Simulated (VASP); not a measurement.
Input of a VASP 6.6.1 run:

The input INCAR:

```
PREC = Accurate
ENCUT = 520
EDIFF = 1E-6
ISMEAR = 0
SIGMA = 0.1
LREAL = F
LASPH = T
NELM = 100
ALGO = Fast
ISIF = 2
LWAVE = F
LCHARG = F
GGA = PE
NBANDS = 24
```

The input KPOINTS:

```
Automatic mesh
0
Gamma
  12 12 12
```

POSCAR

```
AlPt3
1.0
    3.7692660574     -0.0777986348     -0.0777986348
   -0.0777986348      3.7692660574     -0.0777986348
   -0.0777986348     -0.0777986348      3.7692660574
Al Pt
1 3
Direct
   -0.0071412853     -0.0071412853     -0.0071412853
    0.0051259855      0.5010076499      0.5010076499
    0.5010076499      0.5010076499      0.0051259855
    0.5010076499      0.0051259855      0.5010076499
```

Potentials or basis: VASP PAW PBE potentials, release 64 (Al, Pt).

Command:

```console
$ cat potpaw_PBE.64/Al/POTCAR potpaw_PBE.64/Pt/POTCAR > POTCAR
$ mpirun -np 1 vasp_std > vasp.out
```

What does it give for the largest force?

0.440 eV/Å.

What does it give for the band gap on the k mesh?

None (metal or under the smearing width).

Predict the pressure.

37.4 GPa.

Forces on the atoms (eV/Å):
```
Al   0.254  0.254  0.254
Pt  -0.286  0.016  0.016
Pt   0.016  0.016 -0.286
Pt   0.016 -0.286  0.016
```

Caveat: so large a pressure means that the cell lies far from this level's equilibrium, or that cutoff or potentials fall short. The run has no spin-orbit coupling, so splittings on Pt are missing.

Timing: the PBE single point behind this (4 atoms in its input) took 2 min on one MPI rank of Intel Xeon Platinum 8375C (Ice Lake). The host was shared with other jobs.
